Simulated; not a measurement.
The calculation used DFT PBE, scalar-relativistic, plane waves, PAW. Cutoff 420 eV, Γ-centred meshes of about 0.25 Å⁻¹ or finer for metals and 0.3 Å⁻¹ for insulators (2π included), Gaussian smearing. No spin polarisation.

Relaxed structures of HfSiO4, with energies over the first row. Coordination counts O atoms around Hf and Si (those within 1.25 times the shortest such distance or 1.15 times the sum of covalent radii).

```json
{"#": "1", "form": "Cmcm", "sites": "Hf 4a; Si 4c; O 8g, 8f", "V (Å³/atom)": "12.6", "coordination": "Hf 6, Si 4", "ΔE (meV/atom)": "0"}
{"#": "2", "form": "Pmn2_1", "sites": "Hf 2a; Si 2a; O 4b, 2a, 2a", "V (Å³/atom)": "11.9", "coordination": "Hf 6, Si 4", "ΔE (meV/atom)": "7"}
```

A further structure, relaxed alike:

Space group I4_1/amd:1 (No. 141). a = 6.646 Å, b = 6.646 Å, c = 6.014 Å, α = 90.00°, β = 90.00°, γ = 90.00°
```csv
atom,site,symmetry,x,y,z
Hf,4a,-4m2,0.0000,0.0000,0.0000
Si,4b,-4m2,0.0000,0.0000,0.5000
O,16h,.m.,0.5000,0.3158,0.8189
```

Question: Place it among the others.

Answer: It is the lowest, 132 meV/atom below row 1, with space group I4_1/amd (No. 141) and 11.1 Å³/atom; it is of the zircon type. Counting O atoms around Hf and Si, this cell has Hf 8, Si 4 and row 1 has Hf 6, Si 4. Hf is surrounded by 4 O at 2.14 Å, 4 O at 2.28 Å and 2 Si at 3.01 Å; Si has 4 O at 1.64 Å and 2 Hf at 3.01 Å; O has 1 Si at 1.64 Å, 1 Hf at 2.14 Å and 1 Hf at 2.28 Å.

These runs have no spin–orbit coupling, which can matter for Hf. Cells relaxed within their symmetry can be saddle points. The further cell has the structure into which a cell as deposited in COD relaxes. Some structure types and database cells were kept out of the candidates from the start, so a known form may be missing.

Run times: 4 of the runs behind this (PBE cell relaxation; inputs of 12 atoms) took 38 s to 3.5 min of wall time each, on one thread of Intel Xeon Platinum 8488C (Sapphire Rapids). Launch command: `dft run input.yaml --threads 1 --pin off --max-ram 2560MiB --backend cpu --events-out ev --progress --plain --runs-dir out`. The hosts were shared, so the times are rough. The program was a development build.
